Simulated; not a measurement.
# Two runs on LaSi2Ru2

The cell comes from COD entry 1538187, which wasn't checked; take it as a given geometry. Its inner coordinates are ideal values, not refined ones.

First run: DFT, PBE, all-electron PAW with datasets made for the crystal, scalar-relativistic.

Command: `dft run input.yaml --threads 2 --pin off --max-ram 6144MiB --backend cpu --events-out ev --progress --plain --runs-dir out` The run took 2.3 min on 2 threads of Intel(R) Xeon(R) Platinum 8259CL CPU @ 2.50GHz (Skylake/Cascade Lake), with other jobs on the host, peak memory 1.4 GiB.

```yaml
crystal:
  lattice:
    - [-2.1098, 2.1098, 4.9753]
    - [2.1098, -2.1098, 4.9753]
    - [2.1098, 2.1098, -4.9753]
  atoms:
    - { symbol: La, position: [0.0, 0.0, 0.0] }
    - { symbol: Si, position: [0.375, 0.375, 0.0] }
    - { symbol: Si, position: [0.625, 0.625, 0.0] }
    - { symbol: Ru, position: [0.75, 0.25, 0.5] }
    - { symbol: Ru, position: [0.25, 0.75, 0.5] }
kpoints:
  mp_grid: { grid: [10, 10, 10] }
  band_path:
    path:
      - [0.0, 0.0, 0.0]
      - [0.0, 0.0, 0.5]
      - [0.25, 0.25, 0.25]
      - [0.0, 0.5, 0.0]
      - [0.0, 0.0, 0.0]
      - [0.5, 0.5, -0.5]
      - [0.2949556249, 0.7050443751, -0.2949556249]
      - [-0.2949556249, 0.2949556249, 0.2949556249]
      - [0.0, 0.0, 0.0]
    npoints: 8
scf:
  occupations: { method: fermi_dirac, width: 0.03 }
hamiltonian:
  xc: pbe
  pseudopotentials: { kind: all_electron, datasets: crystal }
output:
  forces: true
  stress: true
  eigenvalues: true
  efg: { contact_densities: true }
```

Result: converged; pressure -1.45 GPa; largest force 1.549 eV/Å; 11 SCF iterations.

Spin polarisation is left out, and whether a magnetic state lies lower isn't shown here.

Spin–orbit coupling is left out, though it moves levels of the heavy atoms by tenths of an eV or more.

The input is then changed:

```diff
@@ -11,5 +11,5 @@
     - { symbol: Ru, position: [0.25, 0.75, 0.5] }
 kpoints:
-  mp_grid: { grid: [10, 10, 10] }
+  mp_grid: { grid: [5, 5, 5] }
   band_path:
     path:
@@ -25,5 +25,5 @@
     npoints: 8
 scf:
-  occupations: { method: fermi_dirac, width: 0.03 }
+  occupations: { method: fermi_dirac, width: 0.01 }
 hamiltonian:
   xc: pbe
@@ -34,3 +34,4 @@
   eigenvalues: true
   efg: { contact_densities: true }
+accuracy: medium
```

Q: Predict the outcome of the changed run.

A: It converged; energy at zero smearing -4.4 meV/atom from the first run; pressure -1.72 GPa; largest force 1.482 eV/Å; 11 SCF iterations.
